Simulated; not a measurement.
Computed bands of a relaxed TaP slab cut along (0 0 1).

Miller indices refer to the conventional cell of I4_1md (No. 109), a = 3.337 Å, b = 3.337 Å, c = 11.407 Å, α = 90.00°, β = 90.00°, γ = 90.00°.

The slab has 8 planes, was cut to end in Ta at the top (+c) and P at the bottom, and its atoms stand where a relaxation without spin-orbit coupling left them. Listed are levels within 1.2 eV of the Fermi level, the 22 nearest at most. Weights are Löwdin projections on the datasets' atomic orbitals, as shares of the full norm: they are low for levels that spill into the vacuum or into shells that a dataset lacks. Two planes next to each face count as outer, 4 of 8 in all, so a level spread evenly over the slab has a weight near 0.50.

```xyz
8
Lattice="3.3369 0.0000 0.0000 0.0000 3.3369 0.0000 0.0000 0.0000 24.5017" Properties=species:S:1:pos:R:3 pbc="T T T"
P     1.6684    0.0000    7.4872
Ta    0.0000    1.6684    8.4429
P     1.6684    1.6684   10.3561
Ta    0.0000    0.0000   11.3222
P     0.0000    1.6684   13.2152
Ta    1.6684    0.0000   14.1732
P     0.0000    0.0000   16.0964
Ta    1.6684    1.6684   16.9137
```

Computed with DFT PBE, scalar-relativistic, plane waves, PAW.

Plane waves to 420 eV, a k mesh through Γ of 10×10×1 on the computed 8-atom cell and Gaussian smearing (0.10 eV); no spin polarisation. The cell repeats along c with a dipole correction in the vacuum.

Launched as
```bash
dft run input.yaml --threads 2 --pin off --max-ram 5632MiB --backend cpu --events-out ev --progress --plain --runs-dir out
```

66 s on 2 threads of Arm Neoverse V2, on a shared host, peak memory 0.82 GiB

Levels at X (0.500, 0.000), in eV from the Fermi level, with weights (averaged over levels within 1.5 meV, which needn't be degenerate by symmetry):
```csv
level,outer two planes of both faces
-0.821,0.45
-0.647,0.68
0.040,0.72
0.045,0.86
0.272,0.31
0.332,0.48
0.413,0.59
```

Levels at Γ (0.000, 0.000), in eV from the Fermi level, with weights (averaged over levels within 1.5 meV, which needn't be degenerate by symmetry):
```csv
level,outer two planes of both faces
-1.147,0.37
-1.140,0.43
-0.436,0.85
-0.356,0.71
-0.190,0.73
1.153,0.66
```

Levels at M (0.500, 0.500), in eV from the Fermi level, with weights (averaged over levels within 1.5 meV, which needn't be degenerate by symmetry):
| level | outer two planes of both faces |
| --- | --- |
| -1.125 | 0.78 |
| -0.761 | 0.51 |
| -0.726 | 0.18 |
| 0.818 | 0.90 |
| 0.846 | 0.90 |

Bands cross the Fermi level. 10 of the listed levels have a weight of 0.6 or more on the outer planes; the nearest to the Fermi level is at 0.04 eV at X. The work function of the top face is 4.37 eV. Spin-orbit coupling is left out, which matters for the bands of heavy elements.
